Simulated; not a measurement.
# MgSe (Fm-3m): a series of runs

Aim: see how the results for MgSe move with the level of theory and the settings. Levels: BLYP+D4, PBE, rPW86-PBE+D3(BJ). Tasks: single point, Wannier functions, projected density of states, phonons.

Everything below comes from runs of the program. Logs are shortened: lines on timing, memory, paths and dates and some standing lists are left out, and cuts for length are marked.

### Step 1. The crystal as given

Symmetry: Fm-3m, No. 225, cubic system. Conventional cell: a = 5.451 Å, b = 5.451 Å, c = 5.451 Å, α = 90.00°, β = 90.00°, γ = 90.00°. Around Se (site symmetry m-3m) lie 6 Mg at 2.73 Å. Mg (site symmetry m-3m) is surrounded by 6 Se at 2.73 Å.

### Step 2. Single point, BLYP+D4, collinear spin, random start, 20.25 Å³/atom

Contents of input.yaml:

```yaml
crystal:
  lattice:
    - [0.0, 2.7255, 2.7255]
    - [2.7255, 0.0, 2.7255]
    - [2.7255, 2.7255, 0.0]
  atoms:
    - { symbol: Se, spin: 0.37, position_ang: [2.7255, 2.7255, 2.7255] }
    - { symbol: Mg, position_ang: [0.0, 0.0, 0.0] }
hamiltonian:
  xc: blyp
  pseudopotentials: { kind: nc, accuracy: stringent }
  dispersion: d4
magnetization:
  spin_polarized: true
kpoints:
  mp_grid: { grid: [8, 8, 8] }
scf:
  occupations: { method: gaussian, width: 0.02 }
output:
  forces: true
  stress: true
  eigenvalues: true
```

Potentials or basis: PseudoDojo stringent (PBE files).

Started as:

```
$ dft run input.yaml --threads 1 --pin off --max-ram 2560MiB --backend cpu --events-out ev --progress --plain --runs-dir out
```

The log of the run:

```text
Warning: RAYON_NUM_THREADS=1 ignored (pool sized by the plan → 1); use --threads N
Engine: dft, aarch64-unknown-linux-gnu
Pseudopotentials: kind: nc
Pseudopotential: Se, nc, valence charge 24, recommended cutoff 1414.992085 eV (normal), Se.nc.paw (PseudoDojo's, or run here from an input of PseudoDojo's; its table is named by hamiltonian.pseudopotentials.accuracy)
Pseudopotential: Mg, nc, valence charge 10, recommended cutoff 1142.878222 eV (normal), Mg.nc.paw (PseudoDojo's, or run here from an input of PseudoDojo's; its table is named by hamiltonian.pseudopotentials.accuracy)
Functional definition: BLYP
  parameter beta = 0.0042
  parameter a = 0.04918
  parameter b = 0.132
  parameter c = 0.2533
  parameter d = 0.349
  exchange = b88_x(beta = beta)
  correlation = lyp_c(a = a, b = b, c = c, d = d)
Crystal: 2 atoms, lattice volume = 40.492 Å³
Basis set: ecut = 1414.992085 eV, 4909 PW (Γ), exchange–correlation on 96×96×96 points (8 copies of the dense FFT grid, shifted against one another)
Bands: 22, of which v1, the nominal top of the filled ones, is band 17 counted from 1 (16 counted from 0)
Symmetry: 48 space group operations
Space group: Fm-3m (ITA 225), of the structure as read, at distance tolerance 3.4e-5 Å
Magnetic group: BNS 225.116 (UNI 1618), of the structure as read, at distance tolerance 3.4e-5 Å
k-points: 29 of 512
Non-local potential: Se, projectors of the file, l = 0: 2, l = 1: 2, l = 2: 2
Non-local potential: Mg, projectors of the file, l = 0: 2, l = 1: 2
Initial density: superposition of atomic densities (chi_scale 0.1, normalization cell, long waves kept (reshape's long-wave potential 0.00 eV rms))
Starting moments: Σ|m| = 0.37 μB on 1 of 2 sites
Initial wavefunctions: pseudopotential atomic-orbital guess
Functional: x = b88, c = lyp
iter 1 solved again at ethr=2.95e-3 eV; its pass at ethr=3.10e-3 eV (dr2=1.00e0 eV) is discarded
SCF iter   1: F=—  HF=-10819.640986 eV  |F-HF|=—  |Δ(HF+E_count)|=         —  Δρ=5.59e-2 (↑5.59e-2 ↓3.19e-2)  dr2=1.02e0  dr2_m=2.86e-1  M=0.000 μB ∫|m|=0.020 μB  β_m=0.30  ethr=2.95e-3  ⟨swp⟩=1.0  Hψ=8013  notcnv=0
preconditioner: auto → none  [insulator: Δε(μ)=1.186 eV  Ē_g=11.906 eV  σ=0.020 eV  W_gap=1.00  n_scr=14 (ndim 8)  ℏωp=16.5 eV  f_vac=0.000  D(μ)=0.00/eV (n_scr^D=0)  ε∞_Penn≈2.9]
SCF iter   2: F=—  HF=-10819.300931 eV  |F-HF|=—  |Δ(HF+E_count)|=   3.40e-1  Δρ=3.37e-2 (↑3.37e-2 ↓2.17e-2)  dr2=2.90e-1  dr2_m=1.46e-1  M=0.000 μB ∫|m|=0.013 μB  β_m=0.30  ethr=2.95e-3  ⟨swp⟩=3.7  Hψ=2330  notcnv=0
SCF iter   3: F=—  HF=-10819.209114 eV  |F-HF|=—  |Δ(HF+E_count)|=   9.18e-2  Δρ=1.62e-2 (↑1.52e-2 ↓1.62e-2)  dr2=3.36e-2  dr2_m=7.11e-2  M=0.000 μB ∫|m|=0.011 μB  β_m=0.30  ethr=8.52e-4  ⟨swp⟩=3.0  Hψ=2614  notcnv=0  defer=1
SCF iter   4: F=—  HF=-10819.212295 eV  |F-HF|=—  |Δ(HF+E_count)|=   3.18e-3  Δρ=1.03e-2 (↑1.03e-2 ↓9.75e-3)  dr2=1.67e-3  dr2_m=3.57e-2  M=0.000 μB ∫|m|=0.008 μB  β_m=0.30  ethr=9.87e-5  ⟨swp⟩=2.3  Hψ=1863  notcnv=0  defer=8
SCF iter   5: F=—  HF=-10819.214402 eV  |F-HF|=—  |Δ(HF+E_count)|=   2.11e-3  Δρ=7.13e-3 (↑6.89e-3 ↓7.13e-3)  dr2=3.84e-4  dr2_m=1.78e-2  M=0.000 μB ∫|m|=0.006 μB  β_m=0.30  ethr=4.92e-6  ⟨swp⟩=2.5  Hψ=1961  notcnv=0  defer=8
SCF iter   6: F=—  HF=-10819.215355 eV  |F-HF|=—  |Δ(HF+E_count)|=   9.53e-4  Δρ=4.97e-3 (↑4.86e-3 ↓4.97e-3)  dr2=9.31e-6  dr2_m=8.95e-3  M=0.000 μB ∫|m|=0.004 μB  β_m=0.30  ethr=1.13e-6  ⟨swp⟩=2.0  Hψ=2302  notcnv=0  defer=8
SCF iter   7: F=—  HF=-10819.215501 eV  |F-HF|=—  |Δ(HF+E_count)|=   1.46e-4  Δρ=3.49e-3 (↑3.47e-3 ↓3.49e-3)  dr2=2.10e-6  dr2_m=4.49e-3  M=0.000 μB ∫|m|=0.003 μB  β_m=0.30  ethr=2.74e-8  ⟨swp⟩=2.0  Hψ=2117  notcnv=0  defer=8
Mixer restart at iter 7: flushing history
spin-set hold released at iteration 7 (site moments contracting): the magnetisation degrees of freedom join the quasi-Newton model from the next iteration; the mixer history was flushed
SCF iter   8: F=—  HF=-10819.215715 eV  |F-HF|=—  |Δ(HF+E_count)|=   2.15e-4  Δρ=2.47e-3 (↑2.46e-3 ↓2.47e-3)  dr2=1.02e-6  dr2_m=2.25e-3  M=0.000 μB ∫|m|=0.002 μB  β_m=0.65  ethr=6.16e-9  ⟨swp⟩=2.1  Hψ=2223  notcnv=0  defer=8
SCF iter   9: F=—  HF=-10819.215932 eV  |F-HF|=—  |Δ(HF+E_count)|=   2.17e-4  Δρ=2.33e-5 (↑2.12e-5 ↓2.33e-5)  dr2=2.25e-9  dr2_m=1.82e-7  M=0.000 μB ∫|m|=0.000 μB  β_m=0.82  ethr=2.99e-9  ⟨swp⟩=3.0  Hψ=2949  notcnv=0  defer=8
SCF iter  10: F=—  HF=-10819.215936 eV  |F-HF|=—  |Δ(HF+E_count)|=   3.70e-6  Δρ=6.40e-6 (↑6.40e-6 ↓6.03e-6)  dr2=2.34e-10  dr2_m=1.42e-8  M=0.000 μB ∫|m|=0.000 μB  β_m=0.91  ethr=6.62e-12  ⟨swp⟩=7.1  Hψ=5363  notcnv=0
SCF iter  11: F=—  HF=-10819.215936 eV  |F-HF|=—  |Δ(HF+E_count)|=   1.90e-8  Δρ=8.73e-7 (↑7.12e-7 ↓8.73e-7)  dr2=4.65e-10  dr2_m=8.06e-11  M=0.000 μB ∫|m|=0.000 μB  β_m=0.88  ethr=1.00e-12  ⟨swp⟩=4.0  Hψ=3494  notcnv=0
SCF iter  12: F=-10819.215936 eV  HF=-10819.215936 eV  |F-HF|=1.11e-10  |Δ(HF+E_count)|=  1.82e-11  Δρ=4.21e-7 (↑4.21e-7 ↓3.24e-7)  dr2=1.57e-10  dr2_m=1.28e-11  M=0.000 μB ∫|m|=0.000 μB  ethr=1.00e-12  ⟨swp⟩=3.0  Hψ=3158  notcnv=0
WARN: the starting moments were not kept: the SCF closed with an absolute magnetisation of 2.3e-6 μB, where they sum to 0.37 μB in size (1 site). That is at most 0.1 of that sum. Measured as dr2_m measures the in/out step, that magnetisation stands 6.6e-13 eV from none, at or under the dr2_threshold of 1.0e-7 eV: it is no larger than a step whose dr2_m would equal this threshold. The system may hold no moment; this SCF shows only that its start led to no more than that. To try another start: raise the starting moments (crystal.atoms[].spin, magnetization.per_species, magnetization.initial_magnetization, or on a non-collinear deck that types none of these the spinor_matrix: blocks that start its atoms; where the total moment is fixed, keep their sum and leave initial_magnetization as it is; typed ones take the place of any that the run laid by itself, positive ones on a crystal's lanthanoids without a Hubbard term where scf.initial_density.shell_occupations: [] is typed) or, if the notice of its spin-set hold's release reads "site moments contracting" or "site moments show no strong build", lengthen the hold (scf.mixing.spin_hold: { on: { confirm: 4 } }). Each may lead to a state that holds a moment. A second SCF, from the converged charge density, with the starting moments and any scf.initial_density.shell_occupations laid on it anew, would have followed, and was not run: the deck does not ask for one (magnetization.retry_lost_moments is false, the default). To let it run, set magnetization.retry_lost_moments: true and run the deck again, where that key's refused combinations let it; where memory then withholds it, that run's warning says so.
SCF 1 converged in 12 iterations: F = -10819.215936 eV  dr2 = 1.57e-10
SCF converged after 12 iterations
Magnetization: 0.0000 μB (17.0000 up, 17.0000 down)
Absolute magnetization: 0.0000 μB (∫|ρ↑−ρ↓|)
Spin contamination: 0.0000 ħ² per cell (⟨S²⟩ above its minimum at these occupations)
Per-site moments (μB) at R_I (Å): [(1.0250547511226165e-6, 1.12426875), (-4.3573493270947336e-7, 1.12426875)]
Free energy (F): -10819.215936 eV
Harris-Foulkes:  -10819.215936 eV  (|F-HF|=1.11e-10)
Internal energy: -10819.215936 eV  (E = F + TS)
E sigma→0 (E₀):  -10819.215936 eV
Fermi energy:    9.807045 eV
--- Per-component energies (eV) ---
  E_band       = -1885.870044
  E_kinetic    = 4902.023949
  E_local      = -11434.323706  (includes V_loc(G=0)·N_el)
  E_nonlocal   = -2844.276217
  E_hartree    = 4340.445744
  E_xc         = -997.308148
  E_vxc        = -1190.186840  (∫ρ·V_xc dr)
  E_ewald      = -4784.611158
  E_disp       = -1.166401  (pairwise vdW)
  E_smearing   = -0.000000  (= −TS)
  E_closure    = 0.000000  (closes the sum)
  Σ components = -10819.215936   (vs F -10819.215936, Δ=0.00e0)
--- Forces (eV/Å), atoms counted from 1 ---
  atom   1  Se     0.00000000    -0.00000000     0.00000000
  atom   2  Mg    -0.00000000     0.00000000     0.00000000
  max |Σ_I F_I| component: 1.99e-26 eV/Å
--- Stress (GPa, compression-positive) ---
       -0.320816       0.000000      -0.000000
       -0.000000      -0.320816      -0.000000
       -0.000000       0.000000      -0.320816
  P = ⅓ Tr σ = -0.3208 GPa (-3.208 kbar)
--- Band table (eV; the first three rows and the last of 58) ---
  k-point 0 ↑: bands = ["-197.4507", "-136.7677", "-136.7677", "-136.7677", "-66.7667", "-36.9190", "-36.9190", "-36.9119", "-36.9119", "-36.9119", "-33.6218", "-33.6218", "-33.6218", "-4.0797", "8.8590", "8.8590", "8.8590", "11.5927", "16.5781", "16.5781", "16.5781", "19.0261"]
  k-point 1 ↑: bands = ["-197.4507", "-136.7677", "-136.7677", "-136.7677", "-66.7667", "-36.9190", "-36.9190", "-36.9119", "-36.9118", "-36.9118", "-33.6223", "-33.6218", "-33.6218", "-3.9508", "7.6894", "8.7641", "8.7641", "12.5460", "16.2815", "16.7820", "16.7820", "18.0192"]
  k-point 2 ↑: bands = ["-197.4507", "-136.7677", "-136.7677", "-136.7677", "-66.7666", "-36.9191", "-36.9191", "-36.9118", "-36.9117", "-36.9117", "-33.6234", "-33.6218", "-33.6218", "-3.6066", "5.9373", "8.5570", "8.5570", "13.2191", "16.1353", "16.1353", "16.8033", "18.7011"]
  k-point 28 ↓: bands = ["-197.4507", "-136.7677", "-136.7677", "-136.7677", "-66.7665", "-36.9190", "-36.9190", "-36.9116", "-36.9116", "-36.9112", "-33.6239", "-33.6239", "-33.6228", "-2.6691", "5.6862", "5.6862", "6.3856", "13.4285", "16.0125", "16.7623", "16.7623", "22.1505"]
```

Wall time 14 s (1 thread of Arm Neoverse V1, shared host); peak memory 0.52 GiB.

What came out:

```yaml
Free_energy: -10819.2159 eV
Pressure: -0.3 GPa
Band_gap_on_the_k_mesh: 1.90 eV, indirect (least direct gap 2.73 eV)
Net_moment: 0.00 μB per cell
Absolute_moment: 0.00 μB per cell
```

Caveat: the potentials were made for another functional, which shifts forces and pressure; the starting moments weren't kept.

### Step 3. Wannier functions, BLYP+D4, collinear spin, random start

input.yaml, as its differences from that of step 2:

```diff
@@ -18,5 +18,14 @@
   occupations: { method: gaussian, width: 0.02 }
+  n_extra_bands: 14
+  eigensolver: { kind: davidson }
 output:
-  forces: true
-  stress: true
   eigenvalues: true
+  wannier:
+    kmesh: [6, 6, 6]
+    projections: [{ site: 0, l: p }]
+    minimise: true
+    write_xyz: true
+    disentanglement: { window: [-0.6, 20.9], frozen_window: [0.9, 9.2] }
+basis:
+  xc_grid: 1
+  precision: f64
```

Contents of wannier.dn.win:

```
! dft wannier90 interface
! projections by site (counted from 0) and shell: 0 4P
! states of the run's bands (counted from 1): 1-27
num_bands = 27
num_wann  = 3
num_iter  = 2000
dis_win_min = -0.6
dis_win_max = 20.9
dis_froz_min = 0.9
dis_froz_max = 9.2
dis_num_iter = 10000
guiding_centres = true
write_xyz = true

begin unit_cell_cart
Ang
                      0.0                   2.7255                   2.7255
                   2.7255                      0.0                   2.7255
                   2.7255                   2.7255                      0.0
end unit_cell_cart

begin atoms_frac
Se       0.49999999999999994      0.49999999999999994      0.49999999999999994
Mg                       0.0                      0.0                      0.0
end atoms_frac

mp_grid = 6 6 6

begin kpoints
                      0.0                      0.0                      0.0
                      0.0                      0.0      0.16666666666666666
                      0.0                      0.0       0.3333333333333333
                      0.0                      0.0                      0.5
                      0.0                      0.0       0.6666666666666666
                      0.0                      0.0       0.8333333333333334
[... 208 lines left out ...]
       0.8333333333333334       0.8333333333333334       0.6666666666666666
       0.8333333333333334       0.8333333333333334       0.8333333333333334
end kpoints

fermi_energy = 9.807037748376262

begin projections
f=0.49999999999999994,0.49999999999999994,0.49999999999999994: p
end projections
```

Contents of wannier.dn_centres.xyz:

```xyz
5
Wannier centres, written by dft wannier90 interface
X          2.72550000       2.72550000       2.72550000
X          2.72550000       2.72550000       2.72550000
X          2.72550000       2.72550000       2.72550000
Se         2.72550000       2.72550000       2.72550000
Mg         0.00000000       0.00000000       0.00000000
```

Contents of wannier.up.win:

```
! dft wannier90 interface
! projections by site (counted from 0) and shell: 0 4P
! states of the run's bands (counted from 1): 1-27
num_bands = 27
num_wann  = 3
num_iter  = 2000
dis_win_min = -0.6
dis_win_max = 20.9
dis_froz_min = 0.9
dis_froz_max = 9.2
dis_num_iter = 10000
guiding_centres = true
write_xyz = true

begin unit_cell_cart
Ang
                      0.0                   2.7255                   2.7255
                   2.7255                      0.0                   2.7255
                   2.7255                   2.7255                      0.0
end unit_cell_cart

begin atoms_frac
Se       0.49999999999999994      0.49999999999999994      0.49999999999999994
Mg                       0.0                      0.0                      0.0
end atoms_frac

mp_grid = 6 6 6

begin kpoints
                      0.0                      0.0                      0.0
                      0.0                      0.0      0.16666666666666666
                      0.0                      0.0       0.3333333333333333
                      0.0                      0.0                      0.5
                      0.0                      0.0       0.6666666666666666
                      0.0                      0.0       0.8333333333333334
[... 208 lines left out ...]
       0.8333333333333334       0.8333333333333334       0.6666666666666666
       0.8333333333333334       0.8333333333333334       0.8333333333333334
end kpoints

fermi_energy = 9.807037748376262

begin projections
f=0.49999999999999994,0.49999999999999994,0.49999999999999994: p
end projections
```

Contents of wannier.up_centres.xyz:

```xyz
5
Wannier centres, written by dft wannier90 interface
X          2.72550000       2.72550000       2.72550000
X          2.72550000       2.72550000       2.72550000
X          2.72550000       2.72550000       2.72550000
Se         2.72550000       2.72550000       2.72550000
Mg         0.00000000       0.00000000       0.00000000
```

Potentials or basis: PseudoDojo stringent (PBE files).

Started as:

```
$ dft run input.yaml --threads 1 --pin off --max-ram 2560MiB --backend cpu --events-out ev --progress --plain --runs-dir out
```

The log of the run:

```text
Warning: basis.ecutrho_ratio 4 (ecutrho = 5659.96834 eV, dense FFT grid 48×48×48): the grid does not resolve the core-correction charge of Se (measure 0.08 e/Å^2.5); warned from 0.08. The energy and each atom's force then go with where the atoms sit on the grid: on a 12-atom cubic HfO2 cell under PBE a rigid shift of all atoms moved the force on Hf by 0.18 eV/Å at 0.48, by 0.036 at 0.24 and by 0.007 at 0.11. If this deck is also warned that a cutoff or its ratio is below what is recommended, mend that before anything below. First try basis.xc_grid, which is 1 on this run (the dense grid itself), where it is not refused (2, then 3). Above 1 the core-correction charge is laid on the exchange–correlation grid, and this warning is never given, whether or not the level is enough: its absence clears nothing. Test the level that you keep as below, above all under a meta-GGA. That key's page has a check by the forces of two runs, which can only reject a level. A larger basis.ecutrho_ratio can raise measure and error alike: a --dry-run at basis.xc_grid: 1 prints this line at no cost. To test a result, follow "To test a result" on basis.ecutrho_ratio's page in the input reference, which also says what the measure is; its shift on this grid is (0.002976, 0.005952, 0.008929), in fractions of the lattice vectors of the cell that is solved
Warning: RAYON_NUM_THREADS=1 ignored (pool sized by the plan → 1); use --threads N
scf.n_extra_bands = 14 over 17 filled bands (N_el = 34.0): the run solves 31 bands
[... 2 set-up lines as earlier in the session ...]
[... 70 lines left out ...]
  Σ components = -10819.215947   (vs F -10819.215947, Δ=0.00e0)
--- Band table (eV; the first three rows and the last of 58) ---
  k-point 0 ↑: bands = ["-197.4507", "-136.7678", "-136.7678", "-136.7678", "-66.7669", "-36.9190", "-36.9190", "-36.9119", "-36.9119", "-36.9119", "-33.6217", "-33.6217", "-33.6217", "-4.0797", "8.8590", "8.8590", "8.8590", "11.5926", "16.5782", "16.5782", "16.5782", "19.0261", "19.0261", "20.2567", "20.2567", "20.2567", "20.4659", "27.1324", "35.9154", "35.9154", "35.9154"]
  k-point 1 ↑: bands = ["-197.4507", "-136.7678", "-136.7678", "-136.7678", "-66.7669", "-36.9190", "-36.9190", "-36.9119", "-36.9119", "-36.9119", "-33.6222", "-33.6217", "-33.6217", "-3.9508", "7.6894", "8.7641", "8.7641", "12.5460", "16.2815", "16.7820", "16.7820", "18.0192", "18.0192", "19.8397", "21.8291", "21.9944", "21.9944", "27.9204", "33.5629", "33.5629", "33.7528"]
  k-point 2 ↑: bands = ["-197.4507", "-136.7678", "-136.7678", "-136.7678", "-66.7668", "-36.9191", "-36.9191", "-36.9118", "-36.9117", "-36.9117", "-33.6234", "-33.6217", "-33.6217", "-3.6066", "5.9373", "8.5570", "8.5570", "13.2191", "16.1353", "16.1353", "16.8033", "18.7011", "18.7011", "19.1363", "24.6621", "24.6621", "24.8570", "28.9193", "29.8181", "29.8181", "31.6443"]
  k-point 28 ↓: bands = ["-197.4507", "-136.7678", "-136.7678", "-136.7678", "-66.7667", "-36.9191", "-36.9190", "-36.9117", "-36.9117", "-36.9112", "-33.6238", "-33.6238", "-33.6227", "-2.6691", "5.6862", "5.6862", "6.3856", "13.4285", "16.0125", "16.7623", "16.7623", "22.1505", "22.1505", "23.8119", "25.4567", "27.2599", "27.3450", "28.5677", "28.5677", "31.1932", "31.9907"]
Wannier search (channel up): line search 1 of at most 10000: gauge-dependent spread (as the search counts it) 0.1300242 Å², largest recent change 2.1e-4 Å² and fall left 3.7e-9 Å² against conv_tol 1.0e-10 Å², 0 stops escaped
Wannier search (channel down): line search 1 of at most 10000: gauge-dependent spread (as the search counts it) 0.1300244 Å², largest recent change 2.1e-4 Å² and fall left 3.7e-9 Å² against conv_tol 1.0e-10 Å², 0 stops escaped
```

It took 51 s on 1 thread of Arm Neoverse V1, shared host; peak memory 0.8 GiB.

What came out:

* Free energy: -10819.2159 eV
* Band gap on the k mesh: 1.90 eV, indirect (least direct gap 2.73 eV)
* Net moment: 0.00 μB per cell
* Absolute moment: 0.00 μB per cell

Caveat: the potentials were made for another functional, which shifts forces and pressure; the starting moments weren't kept; some levels weren't fully converged.

(Part 1 of 2 ends here.)
